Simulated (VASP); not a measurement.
Runs of VASP 6.6.1 on ZnSnSb2. It takes space group I-42d (No. 122, tetragonal). Conventional cell: a = 6.312 Å, b = 6.312 Å, c = 12.686 Å, α = 90.00°, β = 90.00°, γ = 90.00°. Sb (site symmetry 2) is surrounded by 2 Zn at 2.65 Å and 2 Sn at 2.83 Å. Around Sn (site symmetry -4) lie 4 Sb at 2.83 Å. Zn (site symmetry -4) has 4 Sb at 2.65 Å as nearest neighbours. The cell comes from a database or a generator and needn't be the stable form of this composition.

```tsv
task	level	potentials or basis	cell	cutoff (eV)	smearing	optimiser	gap on the mesh (eV)	pressure (GPa)	largest force (eV/Å)
density of states	revPBE+D4	VASP PAW PBE potentials, release 64 (Sb_d_GW, Sn_d_GW, Zn_GW)	as given	550	gaussian 0.05 eV	-	none	(a)	0.06
single point	PBE	VASP PAW PBE potentials, release 64 (Sb, Sn_d, Zn)	as given	520	gaussian 0.05 eV	-	none	1.6	0.07
atomic charges	RPBE+D3(BJ)	VASP PAW PBE potentials, release 54 (Sb, Sn, Zn)	atoms moved at random, drawn with an rms of 0.02 Å	500	tetrahedron	-	0.02	-6.0	0.29
single point	PBE	VASP PAW PBE potentials, release 64 (Sb, Sn_d, Zn)	as given	520	fermi-dirac 0.05 eV	-	none	1.6	0.07
relaxation of cell and atoms	PBE+TS-HI	VASP PAW PBE potentials, release 54 (Sb, Sn, Zn)	relaxed from: volume scaled by 0.92	580	fermi-dirac 0.1 eV	vasp	none	0.0	-
```

Alike in all rows: no spin polarisation; k mesh 6 × 6 × 6.

Task: Fill in the values left out.

Result: (a) -0.7.

Caveats: the PAW data sets were made with another functional, which shifts forces and pressure a little (some runs); pairwise dispersion overbinds metals, which lowers pressure and volume (some runs); spin-orbit coupling is left out, which moves the levels of the heavy elements (some runs).

A k mesh can miss the band edges, and the runs leave out spin-orbit coupling on Sb, Sn.

A gap of «none» marks a metal or a gap under the smearing width.

The runs don't all hold the same shells in valence.

Cost: 5 timed runs behind this (inputs of 8 atoms) took 4.5 to 37 min of wall time each (median 14 min), on one MPI rank of AMD EPYC 9R45 (Zen 5). The hosts were shared with other jobs, which can slow a run.
